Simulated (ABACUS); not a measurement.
# Cr (P6_3/mmc) in ABACUS: settings compared

One crystal, Cr, is run at these levels: LDA, PBE, PBEsol, AM05; tasks: relaxation of cell and atoms.

All numbers are computed with ABACUS 3.10.1; they aren't measurements. Logs are shortened: lines on timing, memory, paths and dates and some standing lists are left out, and cuts for length are marked.

**1. The structure**

It takes space group P6_3/mmc (No. 194, hexagonal). The conventional cell has a = 2.714 Å, b = 2.714 Å, c = 4.410 Å, α = 90.00°, β = 90.00°, γ = 120.00°. Cr (site symmetry -6m2) is surrounded by 12 Cr at 2.71 Å.

This isn't the form of Cr at room conditions, which is bcc.

**2. Relaxation of cell and atoms, LDA, collinear spin, ferromagnetic start, target pressure -2 GPa, at which the enthalpy is minimised**

File INPUT:

```
INPUT_PARAMETERS
suffix              Cr
calculation         cell-relax
basis_type          pw
pseudo_dir          ./
symmetry            1
dft_functional      pz
ecutwfc             95
pseudo_rcut         7
nspin               2
nbands              21
ks_solver           dav
smearing_method     fd
smearing_sigma      0.00367493
scf_thr             1e-08
scf_nmax            100
mixing_type         broyden
mixing_beta         0.4
cal_force           1
cal_stress          1
relax_nmax          60
force_thr_ev        0.01
relax_method        cg
out_stru            1
stress_thr          0.5
press1              -20
press2              -20
press3              -20
kpar                4
```

File STRU:

```
ATOMIC_SPECIES
Cr 51.9961 Cr_ONCV_PBE-1.2.upf

LATTICE_CONSTANT
1.8897261246

LATTICE_VECTORS
2.7140000000 0.0000000000 0.0000000000
-1.3570000000 2.3503929459 0.0000000000
0.0000000000 0.0000000000 4.4100000000

ATOMIC_POSITIONS
Direct

Cr
0.0
2
0.6666666667 0.3333333333 0.7500000000 1 1 1 mag 3
0.3333333333 0.6666666667 0.2500000000 1 1 1 mag 3
```

File KPT:

```
K_POINTS
0
Gamma
8 8 4 0 0 0
```

Potentials or basis: SG15 ONCV 1.2 PBE, plane waves.

Started as:

```
> OMP_NUM_THREADS=1 mpirun -np 4 abacus > log
```

running log:

```text
ABACUS v3.10.1

               Atomic-orbital Based Ab-initio Computation at UStc

 ------------------------------------------------------------------------------------

 READING GENERAL INFORMATION
                           global_out_dir = OUT.Cr/
                           global_in_card = INPUT
                               pseudo_dir = ./
                              orbital_dir =
                                    DSIZE = 4
                                    GSIZE = 1

 READING UNITCELL INFORMATION
                                    ntype = 1
                  lattice constant (Bohr) = 1.88973
              lattice constant (Angstrom) = 1

 READING ATOM TYPE 1
                               atom label = Cr
                      L=0, number of zeta = 1
                      L=1, number of zeta = 1
                      L=2, number of zeta = 1
             number of atom for this type = 2
               magnetization of element 1 = 3

                        TOTAL ATOM NUMBER = 2
DIRECT COORDINATES
    atom                   x                   y                   z     mag                  vx                  vy                  vz
taud_Cr1            0.6666666667        0.3333333333        0.7500000000  3.0000        0.0000000000        0.0000000000        0.0000000000
taud_Cr2            0.3333333333        0.6666666667        0.2500000000  3.0000        0.0000000000        0.0000000000        0.0000000000

                          Volume (Bohr^3) = 189.839
                             Volume (A^3) = 28.1312

 Lattice vectors: (Cartesian coordinate: in unit of a_0)
               +2.714                  +0                  +0
               -1.357            +2.35039                  +0
                   +0                  +0               +4.41
 Reciprocal vectors: (Cartesian coordinate: in unit of 2 pi/a_0)
             +0.36846            +0.21273                  -0
                   -0           +0.425461                  -0
                   +0                  -0           +0.226757
 The esolver type has been set to : ksdft_pw

                PAO radial cut off (Bohr) = 7

 Read in pseudopotential file is Cr_ONCV_PBE-1.2.upf
                     pseudopotential type = NC
          exchange-correlation functional = PBE
                 nonlocal core correction = 0
                        valence electrons = 14
                                     lmax = 2
                           number of zeta = 0
                     number of projectors = 6
                           L of projector = 0
                           L of projector = 0
                           L of projector = 1
                           L of projector = 1
                           L of projector = 2
                           L of projector = 2
 XC functional updated to : pz
          exchange-correlation functional = PZ
     initial pseudo atomic orbital number = 0
 The readin total magnetization is 6

 SETUP THE ELECTRONS NUMBER
            electron number of element Cr = 14
      total electron number of element Cr = 28
            AUTOSET number of electrons:  = 28
                           occupied bands = 14
                                   NBANDS = 21
                                   NLOCAL = 18

%%%%%%%%%%%%%%%%%%%%%%%%%%%%%%%%%%%%%%%%%%%%%%%%%%%%%%%%%%%%%%%%%%%%%%%%%%%%%%%%%%%%%%%%%%%%%%%%%%%%%%%%%%
 Warning: the number of valence electrons in pseudopotential > 6 for Cr: [Ar] 3d5 4s1
 Pseudopotentials with additional electrons can yield (more) accurate outcomes, but may be less efficient.
 If you're confident that your chosen pseudopotential is appropriate, you can safely ignore this warning.
%%%%%%%%%%%%%%%%%%%%%%%%%%%%%%%%%%%%%%%%%%%%%%%%%%%%%%%%%%%%%%%%%%%%%%%%%%%%%%%%%%%%%%%%%%%%%%%%%%%%%%%%%%

 SETUP THE PLANE WAVE BASIS
 energy cutoff for charge/potential (unit:Ry) = 380
            fft grid for charge/potential = [ 32, 32, 54 ]
                        fft grid division = [ 1, 1, 1 ]
        big fft grid for charge/potential = [ 32, 32, 54 ]
                                     nbxx = 55296
                                     nrxx = 55296

 SETUP PLANE WAVES FOR CHARGE/POTENTIAL
                    number of plane waves = 23739
                         number of sticks = 685

 PARALLEL PW FOR CHARGE/POTENTIAL
     PROC   COLUMNS(POT)             PW
        1            685          23739
 --------------- sum -------------------
        1            685          23739
                            number of |g| = 1174
                                  max |g| = 34.3422
                                  min |g| = 0

----------- Double Check Mixing Parameters Begin ------------
mixing_type: broyden
mixing_beta: 0.4
mixing_gg0: 1
mixing_gg0_min: 0.1
mixing_beta_mag: 1.6
mixing_gg0_mag: 0
mixing_ndim: 8
----------- Double Check Mixing Parameters End ------------

 LATTICE VECTORS: (CARTESIAN COORDINATE: IN UNIT OF A0)
               +2.714                  +0                  +0
               -1.357            +2.35039                  +0
                   +0                  +0               +4.41
                       right hand lattice = 1
                                   NORM_A = 2.714
                                   NORM_B = 2.714
                                   NORM_C = 4.41
                           ALPHA (DEGREE) = 90
                           BETA  (DEGREE) = 90
                           GAMMA (DEGREE) = 120

 The lattice vectors have been changed (STRU_SIMPLE.cif)

(for optimal symmetric configuration:)
                             BRAVAIS TYPE = 4
                     BRAVAIS LATTICE NAME = 04. Hexagonal cell
                                    ibrav = 4
                                    IBRAV = 4
                                  BRAVAIS = HEXAGONAL CELL
                       LATTICE CONSTANT A = 2.714
                                C/A RATIO = 1.62491
Original cell was already a primitive cell.
                        ROTATION MATRICES = 24
              PURE POINT GROUP OPERATIONS = 12
                   SPACE GROUP OPERATIONS = 24
                                       C2 = 3
                                       C3 = 2
                                       C4 = 0
                                       C6 = 0
                                       S1 = 3
                                       S3 = 0
                                       S4 = 0
                                       S6 = 2
                              POINT GROUP = D_3d
                                       C2 = 7
                                       C3 = 2
                                       C4 = 0
                                       C6 = 2
                                       S1 = 7
                                       S3 = 2
                                       S4 = 0
                                       S6 = 2
               POINT GROUP IN SPACE GROUP = D_6h

 SETUP K-POINTS
                                    nspin = 2
                   Input type of k points = Monkhorst-Pack(Gamma)
                                   nkstot = 256
                       right hand lattice = 1
(for reciprocal lattice: )
                             BRAVAIS TYPE = 4
                     BRAVAIS LATTICE NAME = 04. Hexagonal cell
                                    ibrav = 4
                       right hand lattice = 1
(for k-lattice: )
                             BRAVAIS TYPE = 4
                     BRAVAIS LATTICE NAME = 04. Hexagonal cell
                                    ibrav = 4
                       right hand lattice = 1
                        ROTATION MATRICES = 24
                               nkstot_ibz = 30
K-POINTS REDUCTION ACCORDING TO SYMMETRY
     IBZ    DIRECT_X    DIRECT_Y    DIRECT_Z  WEIGHT  ibz2bz
       1  0.00000000  0.00000000  0.00000000  0.0039       0
       2 -0.12500000  0.12500000  0.00000000  0.0234       1
       3 -0.25000000  0.25000000  0.00000000  0.0234       2
       4 -0.37500000  0.37500000  0.00000000  0.0234       3
       5  0.50000000  0.50000000  0.00000000  0.0117       4
       6 -0.12500000  0.25000000  0.00000000  0.0234       9
[... 22 lines left out ...]
      29  0.50000000  0.25000000  0.50000000  0.0234     146
      30  0.37500000  0.37500000  0.50000000  0.0234     147

                               nkstot now = 30
[... K-POINTS DIRECT COORDINATES: 30 rows ...]

           k-point number in this process = 8
       minimum distributed K point number = 7
[... stars of the k points ...]
                             nks(nspin=2) = 16
                          nkstot(nspin=2) = 60

[... K-POINTS CARTESIAN COORDINATES: 16 rows ...]

[... K-POINTS DIRECT COORDINATES: 16 rows ...]

 SETUP PLANE WAVES FOR WAVE FUNCTIONS
     energy cutoff for wavefunc (unit:Ry) = 95
              fft grid for wave functions = [ 32, 32, 54 ]
                    number of plane waves = 4247
                         number of sticks = 211

 PARALLEL PW FOR WAVE FUNCTIONS
     PROC   COLUMNS(POT)             PW
        1            211           4247
 --------------- sum -------------------
        1            211           4247

 SETUP NONLOCAL PSEUDOPOTENTIALS IN PLANE WAVE BASIS
 Cr non-local projectors:
 projector 1 L=0
 projector 2 L=0
 projector 3 L=1
 projector 4 L=1
 projector 5 L=2
 projector 6 L=2
      TOTAL NUMBER OF NONLOCAL PROJECTORS = 36

 Init Non-Local PseudoPotential table :
 Init Non-Local-Pseudopotential done.

                                     npwx = 2990

 -------------------------------------------
 STEP OF RELAXATION : 1
 -------------------------------------------
                                 init_chg = atomic

 PW ALGORITHM --------------- ION=   1  ELEC=   1--------------------------------
          total magnetism (Bohr mag/cell) = 3.63539
       absolute magnetism (Bohr mag/cell) = 3.63596
                        nelec for spin up = 15.8177
                      nelec for spin down = 12.1823

 Density error is 0.36857586012
                          Error Threshold = 0.01
----------------------------------------------------------
     Energy           Rydberg                 eV
----------------------------------------------------------
 E_KohnSham     -334.3627286313      -4549.2383082137
 E_Harris       -341.3497525587      -4644.3016456884
 E_Fermi        1.2544545467         17.0677297168
----------------------------------------------------------
[... 778 lines left out ...]
 Largest gradient in force is 0.000000 eV/A.
 Threshold is 0.010000 eV/A.

 Largest gradient in stress is 43.563161 kbar.
 Threshold is 0.500000 kbar.

 Relaxation is not converged yet!
Too many Brent steps, let's do next CG step
DIRECT COORDINATES
    atom                   x                   y                   z     mag                  vx                  vy                  vz
taud_Cr1            0.6666666667        0.3333333333        0.7500000000  3.0000        0.0000000000        0.0000000000        0.0000000000
taud_Cr2            0.3333333333        0.6666666667        0.2500000000  3.0000        0.0000000000        0.0000000000        0.0000000000

                          Volume (Bohr^3) = 149.225135
                             Volume (A^3) = 22.112857

 Lattice vectors: (Cartesian coordinate: in unit of a_0)
            +2.390150           +0.000000           +0.000000
            -1.195075           +2.069931           -0.000000
            -0.000000           +0.000000           +4.469556
 Reciprocal vectors: (Cartesian coordinate: in unit of 2 pi/a_0)
            +0.418384           +0.241554           -0.000000
            -0.000000           +0.483108           -0.000000
            -0.000000           +0.000000           +0.223736
[... 1030 lines left out ...]
 Largest gradient in force is 0.000000 eV/A.
 Threshold is 0.010000 eV/A.

 Largest gradient in stress is 0.411120 kbar.
 Threshold is 0.500000 kbar.

 Relaxation is converged!

 --------------------------------------------
 !FINAL_ETOT_IS -4551.5830934880787026 eV
 --------------------------------------------
```

Wall time 84 s (4 MPI ranks of Intel Xeon 6975P-C (Granite Rapids), shared host); peak memory 0.44 GiB.

Results:

- Free energy: -4551.5831 eV
- Relaxed volume: 11.19 Å³/atom
- Relaxed cell: a = 2.431 Å, b = 2.431 Å, c = 4.370 Å, α = 90.00°, β = 90.00°, γ = 120.00°
- Space group after relaxing (to 0.05 Å): P6_3/mmc (No. 194)
- Energy change on relaxing (the enthalpy is what falls): -513.2 meV/atom
- Ionic steps: 16
- Pressure after relaxing: -2.0 GPa
- Band gap on the k mesh: none (metal or under the smearing width)
- Net moment: 0.00 μB per cell
- Absolute moment: 0.00 μB per cell

Step by step:
```tsv
step	energy change (eV)	largest force (eV/Å)	pressure (GPa)	volume (Å³)
1	0.0000	0.0000	-40.22	28.13
2	1.4040	0.0000	163.70	16.20
3	-0.9409	0.0000	-4.43	22.54
4	-0.9456	0.0000	-2.25	22.36
5	-1.0034	0.0000	-1.54	22.30
6	-0.8403	0.0000	7.77	21.94
7	-1.0249	0.0000	-0.62	22.25
8	-0.9942	0.0000	2.46	22.11
9	-1.0176	0.0000	-6.09	22.72
10	-1.0204	0.0000	-3.93	22.55
11	-1.0268	0.0000	-0.84	22.28
12	-1.0268	0.0000	-0.89	22.29
13	-1.0264	0.0000	-1.94	22.36
14	-1.0266	0.0000	-1.76	22.35
15	-1.0263	0.0000	-2.10	22.38
16	-1.0264	0.0000	-1.98	22.37
```

Final structure:
```
Cr
1.0
     2.43140    0.00000    0.00000
    -1.21570    2.10565    0.00000
     0.00000    0.00000    4.36952
Cr
2
Direct
  0.66667 0.33333 0.75000
  0.33333 0.66667 0.25000
```

Caveat: the volume moved by over 15 %; the starting moments collapsed, and a magnetic state may lie lower; the potentials were made for another functional, which shifts forces and pressure.

[end of part 1 of 2]
